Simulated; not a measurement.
# LuN: how the settings move a single-point run

How sensitive is a single-point run of LuN to its settings? A reference run comes first, then one run with altered input.

Program: an electronic-structure code. Level of theory: reference: DFT, PBEsol, PAW with the program's default frozen-core files, scalar-relativistic. These are calculated values, not measurements.

### 1 The starting structure

The structure is cubic, space group Fm-3m (No. 225). Conventional cell: a = 4.676 Å, b = 4.676 Å, c = 4.676 Å, α = 90.00°, β = 90.00°, γ = 90.00°. Lu (site symmetry m-3m) has 6 N at 2.34 Å as nearest neighbours. N (site symmetry m-3m) is surrounded by 6 Lu at 2.34 Å.

Coordinates:

```xyz
2
Lattice="0.0000 2.3381 2.3381 2.3381 0.0000 2.3381 2.3381 2.3381 0.0000" Properties=species:S:1:pos:R:3 pbc="T T T"
Lu    0.0000    0.0000    0.0000
N     2.3381    2.3381    2.3381
```

### 2 The reference run

The input, input.yaml:

```yaml
crystal:
  lattice:
    - [0.0, 2.3381161946, 2.3381161946]
    - [2.3381161946, 0.0, 2.3381161946]
    - [2.3381161946, 2.3381161946, 0.0]
  atoms:
    - { symbol: Lu, position: [0.0, 0.0, 0.0] }
    - { symbol: "N", position: [0.5, 0.5, 0.5] }
kpoints:
  mp_grid: { grid: [12, 12, 12] }
scf:
  occupations: { method: fermi_dirac, width: 0.05 }
hamiltonian:
  xc: pbesol
  pseudopotentials: { kind: paw }
output:
  forces: true
  stress: true
  eigenvalues: true
  efg: { contact_densities: true }
```

The run is started by

```
$ dft run input.yaml --threads 1 --pin off --max-ram 2048MiB --backend cpu --events-out ev --progress --plain --runs-dir out
```

Excerpt of the output:

```text
[...]
Basis set: ecut = 420 eV, 531 PW (Γ), exchange–correlation on 48×48×48 points (8 copies of the dense FFT grid, shifted against one another)
[...]
k-points: 72 of 1728
[...]
SCF iter   1: F=—  HF=-14993.841107 eV  |F-HF|=—  |Δ(HF+E_count)|=         —  Δρ=1.49e-2  dr2=6.31e-2  ethr=1.77e-3  ⟨swp⟩=5.5  Hψ=7978  notcnv=0
preconditioner: auto → none  [insulator: Δε(μ)=0.227 eV  Ē_g=14.499 eV  σ=0.050 eV  W_gap=0.60  n_scr=14 (ndim 8)  ℏωp=38.9 eV  f_vac=0.000  D(μ)=0.10/eV (n_scr^D=0)  ε∞_Penn≈8.2]
SCF iter   2: F=—  HF=-14993.823741 eV  |F-HF|=—  |Δ(HF+E_count)|=   1.74e-2  Δρ=2.47e-3  dr2=1.64e-3  ethr=2.10e-4  ⟨swp⟩=2.9  Hψ=3372  notcnv=0
[...]
SCF iter   6: F=—  HF=-14993.823562 eV  |F-HF|=—  |Δ(HF+E_count)|=   1.11e-8  Δρ=3.20e-5  dr2=2.03e-7  ethr=8.61e-9  ⟨swp⟩=1.5  Hψ=1670  notcnv=0
SCF iter   7: F=-14993.823562 eV  HF=-14993.823562 eV  |F-HF|=1.09e-9  |Δ(HF+E_count)|=   1.87e-9  Δρ=4.32e-6  dr2=1.97e-9  ethr=3.33e-10  ⟨swp⟩=8.6  Hψ=8825  notcnv=0
[...]
SCF converged after 7 iterations
Free energy (F): -14993.823562 eV
[...]
E sigma→0 (E₀):  -14993.823120 eV
[...]
Fermi energy:    17.505749 eV
[...]
  P = ⅓ Tr σ = 3.0669 GPa (30.669 kbar)
[...]
```

Run time: 4.3 s. Hardware: 1 thread of Arm Neoverse V1, shared host.

### 3 Variant: chi_scale 0.3, n_extra_bands 32

input.yaml, as its differences from that of step 2:

```diff
@@ -12,2 +12,4 @@
   occupations: { method: fermi_dirac, width: 0.05 }
+  initial_density: { chi_scale: 0.3 }
+  n_extra_bands: 32
 hamiltonian:
```

The run is started by

```
$ dft run input.yaml --threads 1 --pin off --max-ram 2048MiB --backend cpu --events-out ev --progress --plain --runs-dir out
```

What it wrote (excerpt; [...] marks lines left out):

```text
scf.n_extra_bands = 32 over 15 filled bands (N_el = 30.0): the run solves 47 bands
Lu: output.efg is read without spin–orbit coupling, which moves field gradients at and beside such atoms by some per cent and up to a factor of two; PAW files take it under magnetization.noncollinear and magnetization.spin_orbit
[...]
Pseudopotentials: kind: paw
Pseudopotential: Lu, paw, valence charge 25, recommended cutoff 420 eV (normal)
Pseudopotential: N, paw, valence charge 5, recommended cutoff 420 eV (normal)
Functional definition: PBEsol
[...]
Crystal: 2 atoms, lattice volume = 25.564 Å³
Basis set: ecut = 420 eV, 531 PW (Γ), exchange–correlation on 48×48×48 points (8 copies of the dense FFT grid, shifted against one another)
Bands: 47, of which v1, the nominal top of the filled ones, is band 15 counted from 1 (14 counted from 0)
Symmetry: 48 space group operations
Space group: Fm-3m (ITA 225), of the structure as read, at distance tolerance 2.9e-5 Å
k-points: 72 of 1728
[...]
SCF iter   1: F=—  HF=-15000.998279 eV  |F-HF|=—  |Δ(HF+E_count)|=         —  Δρ=3.12e-1  dr2=3.10e1  ethr=3.10e-3  ⟨swp⟩=6.6  Hψ=19178  notcnv=0  defer=1122
[...]
SCF iter  11: F=-14993.823562 eV  HF=-14993.823562 eV  |F-HF|=1.48e-9  |Δ(HF+E_count)|=   4.53e-8  Δρ=3.83e-6  dr2=2.13e-9  ethr=3.33e-10  ⟨swp⟩=16.2  Hψ=29970  notcnv=0
[...]
SCF converged after 11 iterations
Free energy (F): -14993.823562 eV
[...]
E sigma→0 (E₀):  -14993.823120 eV
Entropy (-TS):   -0.000884 eV (-0.442 meV/atom)
Fermi energy:    17.505757 eV
[...]
--- Forces (eV/Å), atoms counted from 1 ---
  atom   1  Lu    -0.00000000     0.00000000     0.00000000
  atom   2  N      0.00000000     0.00000000     0.00000000
[...]
--- Stress (GPa, compression-positive) ---
        3.067494      -0.000000       0.000000
        0.000000       3.067494       0.000000
        0.000000       0.000000       3.067494
  P = ⅓ Tr σ = 3.0675 GPa (30.675 kbar)
--- PAW observables at the nuclei: V_zz in 10²¹ V/m², potentials from the cell's mean, atoms counted from 1 ---
  atom   1  Lu V_zz =    -0.000000   η = 0.0000   by run symmetry: forbidden
            electrostatic potential = -13875.253612 V   contact ρ = 6956019.457054 e/Å³
  atom   2  N  V_zz =    -0.000000   η = 0.0000   by run symmetry: forbidden
            electrostatic potential = -525.367963 V   contact ρ = 1404.918176 e/Å³
--- Band table (eV; the first three rows and the last of 72) ---
[...]
```

It took 7.6 s on 1 thread of Arm Neoverse V1, shared host.

The changed start and band count doesn't alter the result here (within 0.5 meV/atom). Cost: 11 SCF cycles against 7, 7.6 s against 4.3 s.

### 4 Comparison

```
                               run     ending  energy change  pressure (GPa)  gap (eV)  force (eV/Å)  cycles   time
                         reference  converged              0             3.1      0.00          0.00       7  4.3 s
1: chi_scale 0.3, n_extra_bands 32  converged   0.0 meV/atom             3.1      0.00          0.00      11  7.6 s
```

Residual by cycle in the longest SCF loop of each run; runs are numbered as in the table. The quantity is the density residual dr2, in eV.

```
cycle  reference    run 1
    1     0.0631       31
    2    0.00164     10.5
    3     9.5e-5     1.27
    4     1.3e-5    0.198
    5     2.6e-6    0.255
    6     2.0e-7    0.034
    7     2.0e-9  0.00228
    8          -   5.9e-5
    9          -   1.0e-6
   10          -   2.1e-7
   11          -   2.1e-9
```

What this shows: Same state: the changed start and band count leaves the energy within 0.5 meV/atom. Cost: 11 SCF cycles against 7, 7.6 s against 4.3 s.
